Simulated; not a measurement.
Crystal: TiS2.

```
Ti S
1.0
     2.96663   -1.71336    0.00000
     2.96663    1.71336    0.00000
    -1.90849    0.00000    8.51049
Ti S
1 2
Direct
  0.00000 0.00000 0.00000
  0.61375 0.61375 0.83523
  0.38625 0.38625 0.16477
```

The cell comes from a database or a generator and needn't be the stable form of this composition.

Program: an electronic-structure code. Alike in all runs: task single point; level HSE06 form with a typed share of exact exchange; potentials or basis built-in PAW; no spin polarisation; cell as given; k mesh 5 × 5 × 2; cutoff (eV) 420; smearing fermi-dirac 0.05 eV; the mesh is coarse, so values aren't converged.

Problem. Order these runs on this cell by their band gap on the k mesh, lowest first.
A. screening (1/Å) 0.6
B. screening (1/Å) 0.1
C. screening (1/Å) 0.2
D. screening (1/Å) 0.4

Solution. A (0.45 eV), D (0.61 eV), C (0.92 eV), B (1.19 eV).

Caveats: all runs use coarse meshes; odd divisions of the mesh miss points on the zone boundary, where band edges often lie, so the gap on the mesh can be too wide.

A k mesh can miss the band edges.

Cost: 4 timed runs behind this (inputs of 3 atoms) took 42 to 44 s of wall time each, on 2 threads of Intel Xeon Platinum 8259CL (Skylake/Cascade Lake) or Intel Xeon at 2.7 GHz. The hosts were shared with other jobs. The program was a development build.
